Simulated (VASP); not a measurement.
Results of a calculation; reference values are marked as such.
# Can a plain input be trusted? Band structure, 10 materials

Plain means here: the program's defaults. The error is the difference from a run with the tightest settings of the same material.

| Material | Functional | Tolerance | Band energies at the path's corners: error (eV) | Gap on the path: error (eV) | Worst error over its tolerance |
|---|---|---|---|---|---|
| GaN (F-43m) | PBE | band energies at the path's corners within 0.02 eV; gap on the path within 0.01 eV | 0.026 | 0.020 | 2 |
| SiC (P6_3mc) | TB-mBJ | band energies at the path's corners within 0.02 eV; gap on the path within 0.01 eV | 0.011 | 0.009 | 0.91 |
| Te (P3_121) | TB-mBJ | band energies at the path's corners within 0.02 eV; gap on the path within 0.01 eV | 0.106 | 0.089 | 8.9 |
| LiF (Fm-3m) | TB-mBJ | band energies at the path's corners within 0.1 eV; gap on the path within 0.05 eV | 0.10 | 0.095 | 1.9 |
| WSe₂ (sheet) | RPBE | band energies at the path's corners within 0.02 eV; gap on the path within 0.01 eV | 0.007 | 0.001 | 0.34 |
| BP (F-43m) | TB-mBJ | band energies at the path's corners within 0.02 eV; gap on the path within 0.01 eV | 0.008 | 0.003 | 0.39 |
| CdI₂ (P-3m1) | LDA | band energies at the path's corners within 0.02 eV; gap on the path within 0.01 eV | 0.025 | 0.008 | 1.2 |
| TlCl (Pm-3m) | r2SCAN | band energies at the path's corners within 0.006 eV; gap on the path within 0.003 eV | 0.0092 | 0.0058 | 1.9 |
| BN (P6_3mc) | SCAN | band energies at the path's corners within 0.02 eV; gap on the path within 0.01 eV | 0.051 | 0.047 | 4.7 |
| MgF₂ (P4_2/mnm) | PBEsol | band energies at the path's corners within 0.1 eV; gap on the path within 0.05 eV | 0.04 | 0.031 | 0.61 |

6 of the 10 plain inputs miss the tolerance; the largest miss is Te (P3_121), at 8.9 times it.

Wall-clock times: PBEsol relaxation (6 atoms), 16 min; TB-mBJ relaxation (4 runs, 2 to 4 atoms), 6.5 to 31 min each; r2SCAN relaxation (2 atoms), 25 min; SCAN relaxation (4 atoms), 35 min; RPBE relaxation (3 atoms), 57 min; LDA relaxation (3 atoms), 60 min; PBE relaxation with spin-orbit coupling (2 atoms), 1.7 h. They ran on one MPI rank of various Intel Xeon processors. Launch command of the longest: `mpirun -np 1 vasp_ncl > vasp.out`. The times give a sense of scale, and aren't a controlled comparison. The hosts were shared with other jobs, which can slow a run.
